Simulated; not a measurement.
# BiBrO under pressure: fit and missing row

BiBrO, P4/nmm, a = 3.906 Å, c = 8.284 Å. The structure is a COD entry; whether it is the stable form wasn't checked. The program: PBEsol, PAW, 420 eV, Γ-centred 8×8×4 mesh on 6 atoms, Gaussian smearing 0.02 eV; no spin polarisation. Cell and atoms are relaxed at each pressure, and no other structure is tried, so the rows at high pressure may lie past a change of phase.

```tsv
V (Å³/atom)	P (GPa)
13.843	60.01
15.579	29.99
17.023	15.00
?	8.00
19.239	3.05
21.065	0.00
```

**Question.** Take V0 = 21.065 Å³/atom, fit the third-order Birch–Murnaghan form to the other rows, and predict the missing volume.

**Answer.** With the Eulerian strain f = ½[(V0/V)^(2/3) − 1] and y = P/[3f(1 + 2f)^(5/2)], the form is the line y = B0 + 1.5 B0 (B0′ − 4) f. Rows (f, y): 0.16149, 61.5; 0.11139, 54.3; 0.07631, 45.9; 0.03116, 28.1. Means f = 0.09509, y = 47.450; Σ(Δf)² = 0.009114, ΣΔfΔy = 2.311; the slope is their ratio. y = 23.34 + 253.5 f GPa, so B0 = 23.3 GPa and B0′ = 4 + 2 × (253.5)/(3 × 23.34) = 11.24. P = 8.00 GPa is met at f = 0.05506 (y = 37.30), so V = V0 (1 + 2f)^(−3/2) = 18.010 Å³/atom. The run gave 18.059 Å³/atom, so the fit is 0.049 Å³/atom too low, within the rms miss on the fitted rows (0.120 Å³/atom). With a term in f² added B0′ becomes 32.53, so this figure hangs on the form. A B0′ outside 2 to 8 is unusual except in layered or molecular crystals, and here it hangs on few rows.

Spin–orbit coupling is left out, which can shift energies with elements as heavy as these.

Time and hardware: 11 of the runs behind this (inputs of 6 atoms) needed 20 to 95 s of wall time each (median 35 s), on 1 to 4 threads of Arm Neoverse V2 or Intel Xeon Platinum 8259CL (Skylake/Cascade Lake). Of these: PBEsol cell relaxation, 30 s on 4 threads. Launch command of the longest: `dft run input.yaml --threads 1 --pin off --max-ram 2560MiB --backend cpu --events-out ev --progress --plain --runs-dir out`. The hosts were shared with other jobs. The program was a development build.
